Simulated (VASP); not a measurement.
CoH under changes of volume

One of the cells (6.385 Å³/atom); the others are scaled copies at fixed shape and fractional positions:

```xyz
2
Lattice="0.0000 1.8552 1.8552 1.8552 0.0000 1.8552 1.8552 1.8552 0.0000" Properties=species:S:1:pos:R:3 pbc="T T T"
Co    0.0000    0.0000    0.0000
H     1.8552    1.8552    1.8552
```

The cell comes from a database or a generator and needn't be the stable form of this composition.

```yaml
Program: VASP 6.6.1
Functional: PBE
Potentials_or_basis: VASP PAW PBE potentials, release 64 (Co, H)
Cutoff: 520 eV
k_mesh: 12 × 12 × 12
Occupations: fermi-dirac, width 0.05 eV
Spin: collinear spin, ferromagnetic start
Starting_moments: "[2.0, 0.0] μB"
```

```tsv
volume (Å³/atom)	energy over the lowest point (meV/atom)	pressure (GPa)	moment (μB per cell)
5.884	?	?	?
6.009	11.68	12.4	1.13
6.134	3.95	7.1	1.15
6.385	0.00	-1.9	1.17
6.510	2.98	-5.7	1.19
6.635	8.76	-9.1	1.21
```

Q: What does the run at 5.884 Å³/atom give?

A: Energy over the lowest point 23.83 meV/atom; pressure 18.2 GPa; moment 1.11 μB per cell.

Worked out: A Birch-Murnaghan fit of order 3 (a polynomial in V^(-2/3)) to the other rows has its minimum at 6.33 Å³/atom with B0 = V·E''(V) = 215 GPa and B' = 4.9. It gives 23.88 meV/atom at 5.884 Å³/atom, against the run's 23.83, and -dE/dV = 18.7 GPa, against 18.2. A straight line through the other rows of the moment, of slope 0.121 μB per Å³/atom, extrapolates to 1.12 μB, against the run's 1.11.

Energies are extrapolated to zero smearing.

Run times: 6 timed runs behind this (PBE equation of state; inputs of 2 atoms) took 18 to 20 s of wall time each (median 19 s), on one MPI rank of AMD EPYC 9R45 (Zen 5). Launch command: `mpirun -np 1 vasp_std > vasp.out`. The hosts were shared with other jobs, which can slow a run.
